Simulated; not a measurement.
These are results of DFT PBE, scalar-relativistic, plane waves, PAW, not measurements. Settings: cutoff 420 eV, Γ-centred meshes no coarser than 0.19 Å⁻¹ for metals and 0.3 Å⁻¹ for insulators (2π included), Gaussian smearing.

Temperature and zero-point effects are left out. The comparison covers the computed candidates alone. The k mesh leaves about 4 meV/atom of noise in metals. No run is spin-polarised.

Task: Which of these relaxed structures of RhS₂ is the lowest in energy?
A.

```xyz
12
Lattice="5.7526 0.0000 0.0000 0.0000 5.7526 0.0000 0.0000 0.0000 5.7526" Properties=species:S:1:pos:R:3 pbc="T T T"
Rh    0.0000    0.0000    0.0000
Rh    2.8763    0.0000    2.8763
Rh    2.8763    2.8763    0.0000
Rh    0.0000    2.8763    2.8763
S     2.2390    2.2390    2.2390
S     0.6373    3.5136    5.1153
S     5.1153    0.6373    3.5136
S     3.5136    5.1153    0.6373
S     3.5136    3.5136    3.5136
S     5.1153    2.2390    0.6373
S     0.6373    5.1153    2.2390
S     2.2390    0.6373    5.1153
```

B.

```xyz
3
Lattice="0.0000 2.9125 2.9125 2.9125 0.0000 2.9125 2.9125 2.9125 0.0000" Properties=species:S:1:pos:R:3 pbc="T T T"
Rh    0.0000    0.0000    0.0000
S     1.4563    1.4563    1.4563
S     4.3688    4.3688    4.3688
```

Result: A. The Pa-3 (No. 205) one; the other lies 292 meV/atom higher.

Cost: 4 of the runs behind this (PBE cell relaxation) took 10 s to 2.9 min of wall time each, on 1 to 2 threads of Arm Neoverse V1 or Arm Neoverse V2 (where recorded). Launch command of the longest: `dft run input.yaml --threads 1 --pin off --max-ram 2560MiB --backend cpu --events-out ev --progress --plain --runs-dir out`. Some hosts were shared, so the times are rough. The program was a development build.
